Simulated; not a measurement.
**Computed properties of ZrAu$_{2}$**

```
Zr Au
1.0
    -1.78522    1.78522    4.41547
     1.78522   -1.78522    4.41547
     1.78522    1.78522   -4.41547
Zr Au
1 2
Cartesian
  0.0000 0.0000 0.0000
  0.0000 0.0000 5.9019
  0.0000 0.0000 2.9291
```

Atom numbers follow the list: Zr1, Au2, Au3.

The conventional cell has a = 3.570 Å, b = 3.570 Å, c = 8.831 Å, α = 90.00°, β = 90.00°, γ = 90.00°. Zr (atom 1) is surrounded by 10 Au at 2.93 Å. Au (atom 2) has 5 Au at 2.91 to 2.97 Å and 5 Zr at 2.93 Å as nearest neighbours.

The cell is the one relaxed in the Materials Project (mp-1018103), not relaxed further here; entries there can be hypothetical.

No spin–orbit coupling, which matters for the heavy atoms here.

Levels of theory: DFT, r2SCAN, all-electron LAPW, scalar-relativistic; DFT, r2SCAN, PAW with the program's default frozen-core files, scalar-relativistic.

For LAPW: a Γ-centred 13×13×13 k mesh, Fermi–Dirac smearing of 0.08 eV, basis error target 1 meV/atom, no spin polarisation. PAW takes a cutoff of 500 eV at this cell (files made with PBE, cores remade for this functional). The runs share mesh, smearing and spin set-up. Values come from LAPW unless marked.

```json
{
 "Pressure at this cell": "-0.22 GPa",
 "Band gap": "none at this level of theory (metallic, semimetallic, or a small gap that the functional closes)",
 "Stress xx, yy, zz (compression positive)": "0.06, 0.06, -0.78 GPa",
 "Largest force": "0.0005 Ry/bohr on Au2",
 "Density of states at the Fermi level (0.2 eV bin)": "1.58 states/eV per cell",
 "Löwdin charges (with 0.55 e of the cell spilling out of the atomic basis, so their sizes and signs hang on that basis)": "Zr1 -0.01, Au2 0.28 e",
 "Bader charges (from the PAW run)": "Zr1 +1.78, Au2 -0.89 e",
 "Volume per atom": "18.76 Å³"
}
```

Time and hardware: of two timed runs behind this (inputs of 3 atoms), the shorter needed 63 s of wall time and the longer 3.8 min, on one thread (processor not recorded). The program was a development build.
